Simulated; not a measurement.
CuI: the effect of functional

Crystal: CuI.

```
I Cu
1.0
     4.31000    0.00000    0.00000
    -2.15500    3.73257    0.00000
     0.00000    0.00000    7.09000
I Cu
2 2
Direct
  0.66667 0.33333 0.88500
  0.33333 0.66667 0.38500
  0.66667 0.33333 0.50000
  0.33333 0.66667 0.00000
```

Measurements of this composition are mostly on another form, of space group No. 216.

Alike in all runs:

- Program: an electronic-structure code
- Task: band structure
- Potentials or basis: all-electron LAPW, scalar-relativistic
- Cutoff: 263 eV (chosen from the basis error)
- Basis error allowed: 0.002 eV/atom
- k mesh: 7 × 7 × 4
- Occupations: fermi-dirac, width 0.05 eV
- Spin: no spin polarisation

```tsv
functional	gap on the mesh (eV)	pressure (GPa)	largest force (eV/Å)
PBE	1.10	-0.4	0.15
LDA	0.92	-5.0	0.11
PBEsol	?	?	?
r2SCAN	1.59	-1.6	0.14
```

What does the run with functional PBEsol give?

gap on the mesh 0.99 eV; pressure -3.2 GPa; largest force 0.13 eV/Å.

Caveats: spin-orbit coupling is left out, which moves the levels of the heavy elements.

Wall times with 4 atoms in the input: LDA band structure, 54 s; PBEsol band structure, 55 s; PBE band structure, 56 s; r2SCAN band structure, 57 s. They ran on 2 threads of Arm Neoverse V1. This isn't a like-for-like benchmark. The hosts were shared, and the program was a development build.
